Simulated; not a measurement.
# SiO2 (P6_322): further runs, part 2 of 2

Earlier steps stand in the parts before.

## (4) Single point, PBE

input.yaml reads:

```yaml
crystal:
  lattice:
    - [5.0690738885, 0.0, 0.0]
    - [-2.5345369442, 4.3899467611, 0.0]
    - [0.0, 0.0, 8.55848854]
  atoms:
    - { symbol: Si, position: [0.3333333333, 0.6666666667, 0.4371258] }
    - { symbol: Si, position: [0.3333333333, 0.6666666667, 0.0628742] }
    - { symbol: Si, position: [0.6666666667, 0.3333333333, 0.5628742] }
    - { symbol: Si, position: [0.6666666667, 0.3333333333, 0.9371258] }
    - { symbol: O, position: [0.421258745, 0.0, 0.0] }
    - { symbol: O, position: [0.3333333333, 0.6666666667, 0.25] }
    - { symbol: O, position: [0.6666666667, 0.3333333333, 0.75] }
    - { symbol: O, position: [0.0, 0.578741255, 0.5] }
    - { symbol: O, position: [0.578741255, 0.578741255, 0.0] }
    - { symbol: O, position: [0.578741255, 0.0, 0.5] }
    - { symbol: O, position: [0.421258745, 0.421258745, 0.5] }
    - { symbol: O, position: [0.0, 0.421258745, 0.0] }
hamiltonian:
  xc: pbe
  pseudopotentials: { kind: paw }
kpoints:
  mp_grid: { grid: [6, 6, 3] }
scf:
  occupations: { method: fermi_dirac, width: 0.05 }
basis:
  ecutwfc: "300 eV"
output:
  forces: true
  stress: true
  eigenvalues: true
  write_density: true
  write_potential: true
  elf: true
  volumetric_format: npy
```

Potentials or basis: built-in PAW.

Launch:

```sh
$ dft run input.yaml --threads 4 --pin off --max-ram 11264MiB --backend cpu --events-out ev --progress --plain --runs-dir out
```

The program printed:

```text
Warning: basis.ecutwfc = 300 eV is below the records' recommended 420 eV, and the density's cutoff is lower with it unless basis.ecutrho_ratio is high enough to keep the records' density cutoff: compare with a run at a higher cutoff
Warning: RAYON_NUM_THREADS=4 ignored (pool sized by the plan → 4); use --threads N
Engine: dft, aarch64-unknown-linux-gnu
Pseudopotentials: kind: paw
Pseudopotential: Si, paw, valence charge 4, recommended cutoff 420 eV (normal), Si.paw
Pseudopotential: O, paw, valence charge 6, recommended cutoff 420 eV (normal), O.paw
Functional definition: PBE
  parameter kappa = 0.804
  parameter beta = 0.06672455060314922
  exchange = pbe_x(kappa = kappa, mu = beta*pi^2/3)
  correlation = pbe_c(beta = beta)
Crystal: 12 atoms, lattice volume = 190.452 Å³
Basis set: ecut = 300 eV, 2251 PW (Γ), exchange–correlation on 60×60×100 points (8 copies of the dense FFT grid, shifted against one another)
Bands: 44, of which v1, the nominal top of the filled ones, is band 32 counted from 1 (31 counted from 0)
Symmetry: 12 space group operations
Space group: P6322 (ITA 182), of the structure as read, at distance tolerance 5.8e-5 Å
k-points: 14 of 108 (time reversal used)
Non-local potential: Si, projectors of the file, l = 0: 2, l = 1: 2, l = 2: 2
Non-local potential: O, projectors of the file, l = 0: 2, l = 1: 2, l = 2: 1
PAW form: soft (Blöchl's): semilocal exchange-correlation on the pseudo side does not see the compensation charge
PAW one-centre angular grid: Si, 110 points (default); XC on 64 Gauss nodes
PAW one-centre angular grid: O, 110 points (default); XC on 64 Gauss nodes
Initial density: superposition of atomic densities (neutral atoms: chi_scale 0, normalization atom), corrected by the library's trained network
Initial wavefunctions: pseudopotential atomic-orbital guess
Functional: x = pbe(κ = 0.804, μ = 0.2195149727645171), c = pbe(β = 0.06672455060314922)
SCF iter   1: F=—  HF=-7092.613127 eV  |F-HF|=—  |Δ(HF+E_count)|=         —  Δρ=1.71e-2  dr2=1.41e-1  ethr=1.77e-3  ⟨swp⟩=6.9  Hψ=3179  notcnv=0  defer=20
preconditioner: auto → Resta (q_TF=auto, 2.275 Å⁻¹)  ε∞=2.7  [insulator: Δε(μ)=5.487 eV  Ē_g=16.558 eV  σ=0.050 eV  W_gap=1.00  n_scr=36 (ndim 8)  ℏωp=21.5 eV  f_vac=0.290  D(μ)=0.00/eV (n_scr^D=0)  ε∞_Penn≈2.7]
SCF iter   2: F=—  HF=-7092.600767 eV  |F-HF|=—  |Δ(HF+E_count)|=   1.24e-2  Δρ=6.46e-3  dr2=1.70e-2  ethr=2.21e-4  ⟨swp⟩=2.7  Hψ=1197  notcnv=0  defer=61
SCF iter   3: F=—  HF=-7092.609796 eV  |F-HF|=—  |Δ(HF+E_count)|=   9.03e-3  Δρ=3.13e-3  dr2=3.33e-3  ethr=2.65e-5  ⟨swp⟩=1.5  Hψ=565  notcnv=0  defer=61
SCF iter   4: F=—  HF=-7092.612997 eV  |F-HF|=—  |Δ(HF+E_count)|=   3.20e-3  Δρ=8.35e-5  dr2=6.33e-6  ethr=5.20e-6  ⟨swp⟩=2.5  Hψ=1025  notcnv=0  defer=61
SCF iter   5: F=—  HF=-7092.611998 eV  |F-HF|=—  |Δ(HF+E_count)|=   9.99e-4  Δρ=3.97e-5  dr2=1.88e-6  ethr=9.89e-9  ⟨swp⟩=2.2  Hψ=1006  notcnv=0  defer=61
SCF iter   6: F=—  HF=-7092.611998 eV  |F-HF|=—  |Δ(HF+E_count)|=   2.43e-7  Δρ=1.86e-5  dr2=4.70e-7  ethr=2.94e-9  ⟨swp⟩=2.0  Hψ=997  notcnv=0  defer=61
SCF iter   7: F=-7092.611998 eV  HF=-7092.611998 eV  |F-HF|=8.36e-9  |Δ(HF+E_count)|=   1.11e-7  Δρ=3.66e-6  dr2=1.93e-8  ethr=1.56e-10  ⟨swp⟩=15.4  Hψ=4892  notcnv=0
SCF 1 converged in 7 iterations: F = -7092.611998 eV  dr2 = 1.93e-8
SCF converged after 7 iterations
Free energy (F): -7092.611998 eV
Harris-Foulkes:  -7092.611998 eV  (|F-HF|=8.36e-9)
Internal energy: -7092.611998 eV  (E = F + TS)
E sigma→0 (E₀):  -7092.611998 eV
Fermi energy:    3.456136 eV
--- Per-component energies (eV) ---
  E_band       = -408.719128
  E_kinetic    = 1637.394198
  E_local      = -4975.643818  (includes V_loc(G=0)·N_el)
  E_nonlocal   = 459.151836
  E_hartree    = 1864.013846
  E_xc         = -823.970922
  E_vxc        = -957.238587  (∫ρ·V_xc dr)
  E_paw        = -3319.089578  (= ΣΔE_a)
  E_vpaw       = -300.483332  (= ΣTr[D̂ρ^β])
  E_aug_tail   = 0.075851  (compensation charges beyond the density's cutoff)
  E_ewald      = -1934.543412
  E_smearing   = -0.000000  (= −TS)
  E_closure    = 0.000000  (closes the sum)
  Σ components = -7092.611998   (vs F -7092.611998, Δ=0.00e0)
--- Forces (eV/Å), atoms counted from 1 ---
  atom   1  Si     0.00000000    -0.00000000     0.02036267
  atom   2  Si    -0.00000000    -0.00000000    -0.02036267
  atom   3  Si     0.00000000     0.00000000    -0.02036267
  atom   4  Si    -0.00000000     0.00000000     0.02036267
  atom   5  O     -0.25586527     0.00000000    -0.00000000
  atom   6  O      0.00000000    -0.00000000     0.00000000
  atom   7  O      0.00000000     0.00000000    -0.00000000
  atom   8  O     -0.12793264     0.22158582     0.00000000
  atom   9  O      0.12793264     0.22158582    -0.00000000
  atom  10  O      0.25586527    -0.00000000    -0.00000000
  atom  11  O     -0.12793264    -0.22158582    -0.00000000
  atom  12  O      0.12793264    -0.22158582     0.00000000
  max |Σ_I F_I| component: 2.78e-17 eV/Å
--- Stress (GPa, compression-positive) ---
        4.041846      -0.000000       0.000000
        0.000000       4.041846      -0.000000
        0.000000      -0.000000       3.965990
  P = ⅓ Tr σ = 4.0166 GPa (40.166 kbar)
--- Band table (eV; the first three rows and the last of 14) ---
  k-point 0: bands = ["-18.8960", "-18.4914", "-17.5079", "-16.8603", "-16.8424", "-16.8424", "-16.8313", "-16.8313", "-9.1451", "-7.9031", "-5.9382", "-5.2126", "-5.1700", "-5.1700", "-4.9830", "-4.9830", "-2.4328", "-1.9584", "-1.9584", "-1.6313", "-1.6313", "-1.3814", "-1.3028", "-1.3028", "-1.2894", "-1.2894", "-0.2072", "-0.2072", "-0.0984", "-0.0514", "0.5726", "0.5726", "6.1598", "8.4079", "8.9107", "9.4849", "9.9910", "9.9910", "10.3977", "10.8109", "10.8109", "10.9247", "12.5628", "12.5628"]
  k-point 1: bands = ["-18.8196", "-18.6270", "-17.3145", "-17.0001", "-16.8405", "-16.8379", "-16.8348", "-16.8325", "-8.8878", "-8.2891", "-5.6748", "-5.3310", "-5.1855", "-5.1007", "-5.0381", "-4.9396", "-2.1972", "-1.9260", "-1.8578", "-1.7663", "-1.7020", "-1.6729", "-1.2897", "-1.2865", "-1.2862", "-1.2852", "-0.1685", "-0.0656", "-0.0472", "0.2020", "0.2207", "0.5887", "6.5367", "7.4606", "9.7679", "9.7683", "9.8101", "10.1190", "10.3644", "10.5933", "10.7163", "11.3686", "12.1303", "12.2809"]
  k-point 2: bands = ["-18.8240", "-18.4117", "-17.5965", "-16.9582", "-16.8625", "-16.8560", "-16.8479", "-16.8364", "-8.9450", "-7.7174", "-6.1834", "-5.2644", "-5.1764", "-5.0646", "-4.8863", "-4.8547", "-2.4353", "-2.0374", "-1.9570", "-1.7380", "-1.6336", "-1.5128", "-1.4053", "-1.3687", "-1.1661", "-1.1437", "-0.5218", "-0.2638", "-0.0806", "0.0342", "0.4384", "0.5712", "6.5199", "8.7721", "9.0337", "9.5608", "9.8682", "10.0682", "10.6009", "10.6093", "10.8280", "11.2764", "11.7177", "12.3059"]
  k-point 13: bands = ["-18.2435", "-18.2432", "-17.7636", "-17.7627", "-16.8780", "-16.8713", "-16.8709", "-16.8706", "-7.6162", "-7.5961", "-6.3719", "-6.3324", "-4.8248", "-4.8065", "-4.7101", "-4.5600", "-2.5200", "-2.3955", "-2.2822", "-2.2505", "-1.6205", "-1.5974", "-1.5546", "-1.3096", "-0.8994", "-0.8215", "-0.6563", "-0.6375", "-0.1890", "-0.1645", "-0.0651", "0.2727", "9.1274", "9.2504", "9.4229", "9.5042", "9.6032", "9.7500", "10.6860", "10.6964", "11.0270", "11.2324", "11.5549", "11.7499"]
```

v_z.tsv:

```text
# z_ang	v_es[eV]	v_tot[eV]
# format = dft-planar-average/11
# xc	pbe
# density_cutoff_ev	1200
# datasets	Si=:simpson_from_first_knot:soft	O=:simpson_from_first_knot:soft
# lattice	5.069073888	-0.000000000	0.000000000
# lattice	-2.534536944	4.389946761	0.000000000
# lattice	0.000000000	0.000000000	8.558488540
# sites	12
# site	14	0.000000000	2.926631174	3.741136150
# site	14	0.000000000	2.926631174	0.538108120
# site	14	2.534536944	1.463315587	4.817352390
# site	14	2.534536944	1.463315587	8.020380420
# site	8	2.135391705	-0.000000000	0.000000000
# site	8	0.000000000	2.926631174	2.139622135
# site	8	2.534536944	1.463315587	6.418866405
# site	8	-1.466841092	2.540643298	4.279244270
# site	8	1.466841092	2.540643298	0.000000000
# site	8	2.933682184	-0.000000000	4.279244270
# site	8	1.067695852	1.849303463	4.279244270
# site	8	-1.067695852	1.849303463	0.000000000
0.000000	-7.918651e0	-2.030284e1
0.171170	-7.145946e0	-1.935586e1
0.342340	-5.271468e0	-1.690374e1
0.513509	-2.664384e0	-1.321468e1
0.684679	5.234826e-2	-9.125153e0
0.855849	1.686829e0	-6.097211e0
[... 42 lines left out ...]
8.216149	-5.271468e0	-1.690374e1
8.387319	-7.145946e0	-1.935586e1
```

Run time: 2.5 s. Hardware: 4 threads of Arm Neoverse V1, shared host; peak memory 0.41 GiB.

Results:

```
Free energy            : -7092.6120 eV
Pressure               : 4.0 GPa
Largest force          : 0.256 eV/Å
Band gap on the k mesh : 5.56 eV, indirect (least direct gap 5.59 eV)
```

Forces in eV/Å, atoms in the order of the input:
```
Si   0.000  0.000  0.020
Si   0.000  0.000 -0.020
Si   0.000  0.000 -0.020
Si   0.000  0.000  0.020
O   -0.256  0.000  0.000
O    0.000  0.000  0.000
O    0.000  0.000  0.000
O   -0.128  0.222  0.000
O    0.128  0.222  0.000
O    0.256  0.000  0.000
O   -0.128 -0.222  0.000
O    0.128 -0.222  0.000
```

Caveat: odd divisions of the mesh miss points on the zone boundary, where band edges often lie, so the gap on the mesh can be too wide; the pressure holds a Pulay correction of +18.6 GPa for the finite cutoff; the cutoff lies under the one recommended for these potentials. A k mesh can miss the band edges.

## (5) Single point, PBE

Changes to input.yaml since step 4:

```diff
@@ -22,7 +22,5 @@
 kpoints:
-  mp_grid: { grid: [6, 6, 3] }
+  mp_grid: { grid: [4, 4, 2] }
 scf:
   occupations: { method: fermi_dirac, width: 0.05 }
-basis:
-  ecutwfc: "300 eV"
 output:
@@ -31,5 +29 @@
   eigenvalues: true
-  write_density: true
-  write_potential: true
-  elf: true
-  volumetric_format: npy
```

Potentials or basis: built-in PAW.

Launch:

```sh
$ dft run input.yaml --threads 4 --pin off --max-ram 11264MiB --backend cpu --events-out ev --progress --plain --runs-dir out
```

The program printed:

```text
Warning: RAYON_NUM_THREADS=4 ignored (pool sized by the plan → 4); use --threads N
Engine: dft, aarch64-unknown-linux-gnu
Pseudopotentials: kind: paw
[... 74 lines left out ...]
  k-point 1: bands = ["-18.6568", "-18.6568", "-17.0630", "-17.0630", "-16.7482", "-16.7482", "-16.7448", "-16.7448", "-8.6101", "-8.6101", "-5.4761", "-5.4761", "-5.1528", "-5.1528", "-4.9794", "-4.9794", "-1.9295", "-1.9295", "-1.8710", "-1.8710", "-1.8044", "-1.8044", "-1.2836", "-1.2836", "-1.2823", "-1.2823", "-0.0501", "-0.0501", "-0.0019", "-0.0019", "0.4216", "0.4216", "6.9986", "6.9986", "9.8884", "9.8884", "10.0486", "10.0486", "10.3494", "10.3494", "11.1299"]
  k-point 2: bands = ["-18.6631", "-18.2395", "-17.6190", "-17.0114", "-16.7793", "-16.7727", "-16.7642", "-16.7515", "-8.7289", "-7.5061", "-6.4201", "-5.3879", "-5.1222", "-4.9766", "-4.8001", "-4.7511", "-2.4453", "-2.1069", "-1.9588", "-1.8485", "-1.8201", "-1.4910", "-1.4507", "-1.3514", "-1.1100", "-1.0232", "-0.7107", "-0.3754", "-0.0495", "-0.0155", "0.2944", "0.5743", "6.9689", "9.1749", "9.1835", "9.6412", "9.9125", "10.1665", "10.4397", "10.6139", "10.7609"]
  k-point 7: bands = ["-18.2641", "-18.2641", "-17.5685", "-17.5685", "-16.7816", "-16.7816", "-16.7753", "-16.7753", "-7.7733", "-7.7733", "-6.1775", "-6.1775", "-4.8217", "-4.8217", "-4.6820", "-4.6820", "-2.3615", "-2.3615", "-2.1758", "-2.1758", "-1.6743", "-1.6743", "-1.4635", "-1.4635", "-1.0565", "-1.0565", "-0.4403", "-0.4403", "-0.0961", "-0.0961", "0.1577", "0.1577", "8.6247", "8.6247", "9.6898", "9.6898", "9.9508", "9.9508", "10.6333", "10.6333", "11.2702"]
```

Run time: 1.2 s. Hardware: 4 threads of Arm Neoverse V1, shared host; peak memory 0.44 GiB.

Results:

```yaml
Free_energy: -7096.2874 eV
Pressure: 4.1 GPa
Largest_force: 0.252 eV/Å
Band_gap_on_the_k_mesh: 5.61 eV, indirect (least direct gap 5.63 eV)
```

Forces in eV/Å, atoms in the order of the input:
```
Si   0.000  0.000  0.027
Si   0.000  0.000 -0.027
Si   0.000  0.000 -0.027
Si   0.000  0.000  0.027
O   -0.252  0.000  0.000
O    0.000  0.000  0.000
O    0.000  0.000  0.000
O   -0.126  0.219  0.000
O    0.126  0.219  0.000
O    0.252  0.000  0.000
O   -0.126 -0.219  0.000
O    0.126 -0.219  0.000
```

Levels at points of the mesh, in eV from the valence-band top:
| k point | band 30 | band 31 | band 32 | band 33 | band 34 | band 35 |
| --- | --- | --- | --- | --- | --- | --- |
| (0.00, 0.00, 0.00) | -0.63 | -0.02 | -0.02 | 5.61 | 7.86 | 8.33 |
| (0.00, 0.00, -0.50) | -0.60 | -0.18 | -0.18 | 6.40 | 6.40 | 9.29 |
| (0.00, -0.50, 0.00) | -0.73 | -0.60 | 0.00 | 7.86 | 8.29 | 8.87 |
| (0.00, -0.50, -0.50) | -0.71 | -0.33 | -0.33 | 8.26 | 8.26 | 8.58 |

Caveat: the pressure holds a Pulay correction of +0.5 GPa for the finite cutoff.

## (6) Summary

```tsv
task	level	cell	k mesh	cutoff (eV)	gap on the mesh (eV)	pressure (GPa)	relaxed volume (Å³/atom)	largest force (eV/Å)
relaxation of cell and atoms	LDA	relaxed	6 × 6 × 3	420	5.45	0.0	15.50	-
relaxation of cell and atoms	r2SCAN	relaxed	6 × 6 × 3	500	6.22	0.0	15.68	-
single point	PBE	as given	6 × 6 × 3	300	5.56	4.0	-	0.26
single point	PBE	as given	4 × 4 × 2	420	5.61	4.1	-	0.25
```

Alike in all rows: potentials or basis built-in PAW; no spin polarisation; smearing fermi-dirac 0.05 eV.

Caveats: odd divisions of the mesh miss points on the zone boundary, where band edges often lie, so the gap on the mesh can be too wide (some runs); the plane-wave basis is chosen anew once the cell has moved, so the energies of steps on either side of that aren't comparable (some runs); the PAW data sets come from PBE, with cores solved anew for the run's functional, which leaves a small shift of forces and pressure (some runs); the pressure holds a Pulay correction of +18.6 GPa for the finite cutoff (some runs); the cutoff lies under the one recommended for these potentials (some runs).

Total energies depend on the potentials used, so only differences within one code and one set of settings carry meaning.
